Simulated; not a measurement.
# Co (P-3m1): notebook

One crystal, Co, is run at these levels: LDA; tasks: single point, equation of state.

Program: an electronic-structure code. These are calculated values, not measurements. Logs are shortened: lines on timing, memory, paths and dates and some standing lists are left out, and cuts for length are marked.

### 1 The crystal as given

Symmetry: P-3m1, No. 164, trigonal system. The conventional cell has a = 2.487 Å, b = 2.487 Å, c = 4.063 Å, α = 90.00°, β = 90.00°, γ = 120.00°. Co (site symmetry 3m) has 12 Co at 2.42 to 2.55 Å as nearest neighbours.

### 2 Single point, LDA, collinear spin, ferromagnetic start, 10.23 Å³/atom (volume scaled by 0.94)

Contents of input.yaml:

```yaml
crystal:
  lattice:
    - [2.4365880777, 0.0, 0.0]
    - [-1.2182940388, 2.1101471738, 0.0]
    - [0.0, 0.0, 3.9803419532]
  atoms:
    - { symbol: Co, position: [0.3333333333, 0.6666666667, 0.740139], spin: 2.0 }
    - { symbol: Co, position: [0.6666666667, 0.3333333333, 0.259861], spin: 2.0 }
kpoints:
  mp_grid: { grid: [12, 12, 7] }
scf:
  occupations: { method: fermi_dirac, width: 0.05 }
hamiltonian:
  xc: lda
  pseudopotentials: { kind: all_electron, lapw: { basis_error: 0.001 } }
magnetization:
  spin_polarized: true
output:
  forces: true
  stress: true
  eigenvalues: true
```

Potentials or basis: all-electron LAPW, scalar-relativistic.

The run is started by

```console
> dft run input.yaml --threads 2 --pin off --max-ram 6144MiB --backend cpu --events-out ev --progress --plain --runs-dir out
```

What it wrote:

```text
Warning: RAYON_NUM_THREADS=2 ignored (pool sized by the plan → 2); use --threads N
LAPW: plane waves up to 9.506 Å⁻¹, error target 1.0e-3 eV per atom; small_component_spin mean_spin; Co in spheres of 1.187 Å, 17 of its electrons in bands, Dirac shells [] (how accurate: hamiltonian.pseudopotentials.lapw.basis_error, Limitations)
Engine: dft, aarch64-unknown-linux-gnu
Pseudopotentials: kind: all_electron
Pseudopotential: Co, LAPW, valence charge 17, lapw/all_electron/scalar/gaussian/Co, Koelling and Harmon's equation, gaussian nucleus
Functional definition: SPW92
  exchange = slater_x
  correlation = pw_c
Crystal: 2 atoms, lattice volume = 20.465 Å³
Basis set: ecut = 344.29559514937307 eV, 313 PW (Γ), exchange–correlation at level 2
Bands: 23, of which v1, the nominal top of the filled ones, is band 17 counted from 1 (16 counted from 0)
Symmetry: 12 space group operations
Space group: P-3m1 (ITA 164), of the structure as read, at distance tolerance 2.7e-5 Å
Magnetic group: BNS 164.85 (UNI 1315), of the structure as read, at distance tolerance 2.7e-5 Å
k-points: 112 of 1008
Non-local potential: Co, projectors of the file, none
Initial density: superposition of atomic densities (chi_scale 0.1, normalization cell)
Starting moments: Σ|m| = 4 μB on 2 of 2 sites
Initial wavefunctions: plane waves of lowest kinetic energy (no species holds an atomic orbital)
Functional: x = slater, c = lda
iter 1 solved again at ethr=2.05e-4 eV; its pass at ethr=1.00e-1 eV (dr2=6.99e-2 eV) is discarded
SCF iter   1: F=—  HF=-75708.461337 eV  |F-HF|=—  |Δ(HF+E_count)|=         —  Δρ=2.42e-2 (↑2.40e-2 ↓2.42e-2)  dr2=6.99e-2  dr2_m=1.00e-1  M=3.081 μB ∫|m|=3.167 μB  β_m=0.30  ethr=2.05e-4  ⟨swp⟩=2.9  Hψ=37568  notcnv=0
Mixer restart at iter 1: flushing history
preconditioner: auto → none  [metal: Δε(μ)=0.014 eV  Ē_g=10.106 eV  σ=0.050 eV  W_gap=0.07  n_scr=2 (ndim 8)  ℏωp=34.8 eV  f_vac=0.000  D(μ)=1.95/eV (n_scr^D=22)  sad-step TF]
SCF iter   2: F=—  HF=-75708.512097 eV  |F-HF|=—  |Δ(HF+E_count)|=   5.08e-2  Δρ=1.77e-2 (↑1.69e-2 ↓1.77e-2)  dr2=4.64e-2  dr2_m=5.13e-2  M=3.064 μB ∫|m|=3.175 μB  β_m=0.52  ethr=2.05e-4  ⟨swp⟩=2.0  Hψ=14474  notcnv=0
SCF iter   3: F=—  HF=-75708.568622 eV  |F-HF|=—  |Δ(HF+E_count)|=   5.65e-2  Δρ=6.20e-3 (↑6.20e-3 ↓5.58e-3)  dr2=8.76e-3  dr2_m=4.58e-3  M=3.014 μB ∫|m|=3.180 μB  β_m=0.44  ethr=1.36e-4  ⟨swp⟩=3.0  Hψ=16399  notcnv=0
iter 4 solved again at ethr=1.31e-6 eV; its pass at ethr=2.58e-5 eV (dr2=4.44e-4 eV) is discarded
SCF iter   4: F=—  HF=-75708.562927 eV  |F-HF|=—  |Δ(HF+E_count)|=   5.70e-3  Δρ=1.42e-3 (↑1.07e-3 ↓1.42e-3)  dr2=4.48e-4  dr2_m=2.03e-4  M=3.015 μB ∫|m|=3.200 μB  β_m=0.49  ethr=1.31e-6  ⟨swp⟩=2.0  Hψ=25284  notcnv=0
SCF iter   5: F=—  HF=-75708.563751 eV  |F-HF|=—  |Δ(HF+E_count)|=   8.24e-4  Δρ=7.31e-4 (↑5.60e-4 ↓7.31e-4)  dr2=8.36e-5  dr2_m=6.08e-5  M=3.016 μB ∫|m|=3.206 μB  β_m=0.72  ethr=1.31e-6  ⟨swp⟩=2.4  Hψ=14332  notcnv=0
SCF iter   6: F=—  HF=-75708.564155 eV  |F-HF|=—  |Δ(HF+E_count)|=   4.04e-4  Δρ=1.49e-4 (↑1.45e-4 ↓1.49e-4)  dr2=8.32e-6  dr2_m=3.39e-6  M=3.017 μB ∫|m|=3.215 μB  β_m=0.84  ethr=2.46e-7  ⟨swp⟩=3.0  Hψ=15225  notcnv=0
SCF iter   7: F=—  HF=-75708.564163 eV  |F-HF|=—  |Δ(HF+E_count)|=   7.50e-6  Δρ=1.79e-5 (↑1.79e-5 ↓9.68e-6)  dr2=5.92e-8  dr2_m=2.92e-8  M=3.017 μB ∫|m|=3.216 μB  β_m=0.92  ethr=2.45e-8  ⟨swp⟩=2.3  Hψ=14295  notcnv=0
SCF iter   8: F=—  HF=-75708.564163 eV  |F-HF|=—  |Δ(HF+E_count)|=   4.63e-8  Δρ=2.62e-6 (↑1.45e-6 ↓2.62e-6)  dr2=2.26e-9  dr2_m=3.16e-10  M=3.017 μB ∫|m|=3.217 μB  β_m=0.82  ethr=1.74e-10  ⟨swp⟩=3.0  Hψ=15592  notcnv=0
SCF iter   9: F=-75708.564163 eV  HF=-75708.564163 eV  |F-HF|=2.33e-10  |Δ(HF+E_count)|=   3.68e-9  Δρ=5.88e-7 (↑1.87e-7 ↓5.88e-7)  dr2=4.84e-11  dr2_m=2.24e-11  M=3.017 μB ∫|m|=3.217 μB  ethr=6.64e-12  ⟨swp⟩=2.1  Hψ=14253  notcnv=0
SCF 1 converged in 9 iterations: F = -75708.564163 eV  dr2 = 4.84e-11
SCF converged after 9 iterations
Magnetization: 3.0170 μB (18.5085 up, 15.4915 down)
Absolute magnetization: 3.2167 μB (∫|ρ↑−ρ↓|)
Spin contamination: 0.0317 ħ² per cell (⟨S²⟩ above its minimum at these occupations)
Per-site moments (μB) at R_I (Å): [(1.5489931953811649, 1.1867467870194706), (1.5489931953811649, 1.1867467870194706)]
Free energy (F): -75708.564163 eV
Harris-Foulkes:  -75708.564163 eV  (|F-HF|=2.33e-10)
Internal energy: -75708.549871 eV  (E = F + TS)
E sigma→0 (E₀):  -75708.557017 eV
Entropy (-TS):   -0.014292 eV (-7.146 meV/atom)
Fermi energy:    20.008913 eV
--- Per-component energies (eV) ---
  E_band       = -436.907391
  E_kinetic    = 76799.473467
  E_xc         = -3121.293630
  E_electrostatic = -149386.729708  (all electrons and nuclei)
  E_smearing   = -0.014292  (= −TS)
  E_closure    = 0.000000  (closes the sum)
  E_atoms      = -75689.688605  (free atoms, spherical and without spin; not in F)
  Σ components = -75708.564163   (vs F -75708.564163, Δ=0.00e0)
  Basis errors (estimates in eV, not in F): energy 2.4e-4 per atom: plane waves 2.2e-4 (1.2e-4 summed), levels above the bands 2.0e-91, relativity 5.3e-9, radial functions 1.9e-5, core shells 3.8e-9; eigenvalues (radial functions only) 7.4e-7; not estimated: angular momenta, meshes, grids; target (lapw.basis_error) 1.0e-3; muffin-tin radii Co 1.187 Å
--- Forces (eV/Å), atoms counted from 1 ---
  atom   1  Co     0.00000000     0.00000000     0.62981581
  atom   2  Co    -0.00000000    -0.00000000    -0.62981581
  max |Σ_I F_I| component: 4.63e-18 eV/Å
--- Stress (GPa, compression-positive) ---
       -4.264129      -0.000000       0.000000
       -0.000000      -4.264129      -0.000000
        0.000000      -0.000000      -7.208313
  P = ⅓ Tr σ = -5.2455 GPa (-52.455 kbar)
--- Band table (eV; the first three rows and the last of 224) ---
  k-point 0 ↑: bands = ["-75.1695", "-75.0917", "-39.0200", "-38.6557", "-38.6557", "-38.6022", "-38.5956", "-38.5956", "10.6254", "14.5425", "17.3335", "17.4052", "17.4052", "17.7297", "17.7297", "18.2231", "18.2231", "19.4141", "19.4141", "19.7174", "26.6943", "42.3824", "45.4166"]
  k-point 1 ↑: bands = ["-75.1661", "-75.0951", "-39.0008", "-38.6531", "-38.6531", "-38.6220", "-38.5983", "-38.5983", "10.8372", "14.4923", "17.2697", "17.3559", "17.3559", "17.6791", "17.6791", "18.3434", "18.3434", "18.9893", "19.4011", "19.4011", "27.8433", "42.2532", "44.0712"]
  k-point 2 ↑: bands = ["-75.1569", "-75.1044", "-38.9479", "-38.6763", "-38.6460", "-38.6460", "-38.6053", "-38.6053", "11.4509", "14.2140", "17.0829", "17.2952", "17.2952", "17.5480", "17.5480", "17.8074", "18.6124", "18.6124", "19.3401", "19.3401", "30.4172", "40.4870", "42.7277"]
  k-point 111 ↓: bands = ["-73.2341", "-73.2341", "-37.1644", "-37.1644", "-37.1050", "-37.0538", "-36.8903", "-36.8903", "16.9452", "17.1712", "17.1712", "17.3590", "18.1301", "18.1301", "19.4832", "19.9568", "21.0923", "21.0923", "26.7811", "26.7811", "27.9183", "29.2302", "30.9404"]
```

Wall time 22 s (2 threads of Arm Neoverse V2, shared host); peak memory 0.61 GiB.

What came out:

```yaml
Free_energy: -75708.5642 eV
Pressure: -5.2 GPa
Largest_force: 0.630 eV/Å
Band_gap_on_the_k_mesh: none (metal or under the smearing width)
Net_moment: 3.02 μB per cell
Absolute_moment: 3.22 μB per cell
Site_moments: Co +1.55 μB
```

### 3 Single point, LDA, collinear spin, ferromagnetic start, 10.45 Å³/atom (volume scaled by 0.96)

Changes to input.yaml since step 2:

```diff
@@ -2,5 +2,5 @@
   lattice:
-    - [2.4365880777, 0.0, 0.0]
-    - [-1.2182940388, 2.1101471738, 0.0]
-    - [0.0, 0.0, 3.9803419532]
+    - [2.453747714, 0.0, 0.0]
+    - [-1.226873857, 2.1250078548, 0.0]
+    - [0.0, 0.0, 4.0083734539]
   atoms:
```

Potentials or basis: all-electron LAPW, scalar-relativistic.

The run is started by

```console
> dft run input.yaml --threads 2 --pin off --max-ram 6144MiB --backend cpu --events-out ev --progress --plain --runs-dir out
```

It took 21 s on 2 threads of Arm Neoverse V2, shared host; peak memory 0.61 GiB.

Results (log left out):

```yaml
Free_energy: -75708.5432 eV
Pressure: -10.1 GPa
Largest_force: 0.551 eV/Å
Band_gap_on_the_k_mesh: none (metal or under the smearing width)
Net_moment: 3.06 μB per cell
Absolute_moment: 3.27 μB per cell
Site_moments: Co +1.57 μB
```

### 4 Single point, LDA, collinear spin, ferromagnetic start, 10.67 Å³/atom (volume scaled by 0.98)

Changes to input.yaml since step 3:

```diff
@@ -2,5 +2,5 @@
   lattice:
-    - [2.453747714, 0.0, 0.0]
-    - [-1.226873857, 2.1250078548, 0.0]
-    - [0.0, 0.0, 4.0083734539]
+    - [2.4706706468, 0.0, 0.0]
+    - [-1.2353353234, 2.1396635445, 0.0]
+    - [0.0, 0.0, 4.0360182824]
   atoms:
```

The run is started by

```console
> dft run input.yaml --threads 2 --pin off --max-ram 6144MiB --backend cpu --events-out ev --progress --plain --runs-dir out
```

Run time: 21 s. Hardware: 2 threads of Arm Neoverse V2, shared host; peak memory 0.61 GiB.

Results (log left out):

- Free energy: -75708.5100 eV
- Pressure: -14.2 GPa
- Largest force: 0.476 eV/Å
- Band gap on the k mesh: none (metal or under the smearing width)
- Net moment: 3.12 μB per cell
- Absolute moment: 3.33 μB per cell
- Site moments: Co +1.60 μB

### 5 Single point, LDA, collinear spin, ferromagnetic start, 10.89 Å³/atom

Changes to input.yaml since step 4:

```diff
@@ -2,5 +2,5 @@
   lattice:
-    - [2.4706706468, 0.0, 0.0]
-    - [-1.2353353234, 2.1396635445, 0.0]
-    - [0.0, 0.0, 4.0360182824]
+    - [2.4873648738, 0.0, 0.0]
+    - [-1.2436824369, 2.1541211692, 0.0]
+    - [0.0, 0.0, 4.0632895034]
   atoms:
```

The run is started by

```console
> dft run input.yaml --threads 2 --pin off --max-ram 6144MiB --backend cpu --events-out ev --progress --plain --runs-dir out
```

It took 20 s on 2 threads of Arm Neoverse V2, shared host; peak memory 0.61 GiB.

The run converged. Its results:

- Free energy: -75708.4663 eV
- Pressure: -17.9 GPa
- Largest force: 0.406 eV/Å
- Band gap on the k mesh: none (metal or under the smearing width)
- Net moment: 3.17 μB per cell
- Absolute moment: 3.39 μB per cell
- Site moments: Co +1.63 μB

### 6 Single point, LDA, collinear spin, ferromagnetic start, 11.10 Å³/atom (volume scaled by 1.02)

Changes to input.yaml since step 5:

```diff
@@ -2,5 +2,5 @@
   lattice:
-    - [2.4873648738, 0.0, 0.0]
-    - [-1.2436824369, 2.1541211692, 0.0]
-    - [0.0, 0.0, 4.0632895034]
+    - [2.5038379689, 0.0, 0.0]
+    - [-1.2519189845, 2.1683872881, 0.0]
+    - [0.0, 0.0, 4.0901994896]
   atoms:
```

Potentials or basis: all-electron LAPW, scalar-relativistic.

The run is started by

```console
> dft run input.yaml --threads 2 --pin off --max-ram 6144MiB --backend cpu --events-out ev --progress --plain --runs-dir out
```

It took 21 s on 2 threads of Arm Neoverse V2, shared host; peak memory 0.61 GiB.

Results (log left out):

```yaml
Free_energy: -75708.4133 eV
Pressure: -21.1 GPa
Largest_force: 0.343 eV/Å
Band_gap_on_the_k_mesh: none (metal or under the smearing width)
Net_moment: 3.22 μB per cell
Absolute_moment: 3.44 μB per cell
Site_moments: Co +1.65 μB
```

### 7 Single point, LDA, collinear spin, ferromagnetic start, 11.32 Å³/atom (volume scaled by 1.04)

Changes to input.yaml since step 6:

```diff
@@ -2,5 +2,5 @@
   lattice:
-    - [2.5038379689, 0.0, 0.0]
-    - [-1.2519189845, 2.1683872881, 0.0]
-    - [0.0, 0.0, 4.0901994896]
+    - [2.5200971126, 0.0, 0.0]
+    - [-1.2600485563, 2.1824681195, 0.0]
+    - [0.0, 0.0, 4.1167599708]
   atoms:
```

The run is started by

```console
> dft run input.yaml --threads 2 --pin off --max-ram 6144MiB --backend cpu --events-out ev --progress --plain --runs-dir out
```

Run time: 21 s. Hardware: 2 threads of Arm Neoverse V2, shared host; peak memory 0.61 GiB.

It converged, with:

* Free energy: -75708.3518 eV
* Pressure: -24.0 GPa
* Largest force: 0.286 eV/Å
* Band gap on the k mesh: none (metal or under the smearing width)
* Net moment: 3.26 μB per cell
* Absolute moment: 3.49 μB per cell
* Site moments: Co +1.67 μB

### 8 Single point, LDA, collinear spin, ferromagnetic start, 11.54 Å³/atom (volume scaled by 1.06)

Changes to input.yaml since step 7:

```diff
@@ -2,5 +2,5 @@
   lattice:
-    - [2.5200971126, 0.0, 0.0]
-    - [-1.2600485563, 2.1824681195, 0.0]
-    - [0.0, 0.0, 4.1167599708]
+    - [2.5361491194, 0.0, 0.0]
+    - [-1.2680745597, 2.1963695652, 0.0]
+    - [0.0, 0.0, 4.1429820789]
   atoms:
```

The run is started by

```console
> dft run input.yaml --threads 2 --pin off --max-ram 6144MiB --backend cpu --events-out ev --progress --plain --runs-dir out
```

It took 21 s on 2 threads of Arm Neoverse V2, shared host; peak memory 0.61 GiB.

The run converged. Its results:

```
Free energy            : -75708.2830 eV
Pressure               : -26.6 GPa
Largest force          : 0.235 eV/Å
Band gap on the k mesh : none (metal or under the smearing width)
Net moment             : 3.29 μB per cell
Absolute moment        : 3.53 μB per cell
Site moments           : Co +1.69 μB
```

### 9 Equation of state, LDA, collinear spin, ferromagnetic start

Potentials or basis: all-electron LAPW, scalar-relativistic.

No new run: the results of the series are fitted here.

What came out:

| Quantity | Value |
| --- | --- |
| Equilibrium volume | 10.01 Å³/atom (rough: see the caveat) |
| Bulk modulus at fixed shape and positions | 258 GPa (rough) |

Energy against volume, from the lowest point:
```csv
volume (Å³/atom),energy (meV/atom)
10.233,0.00
10.450,10.50
10.668,27.08
10.886,48.93
11.103,75.45
11.321,106.16
11.539,140.60
```

Caveat: the minimum lies near or beyond the end of the volumes run; the cell was scaled at fixed shape and fractional positions, which overstates the stiffness of a crystal with free parameters, most of all of layers and chains.
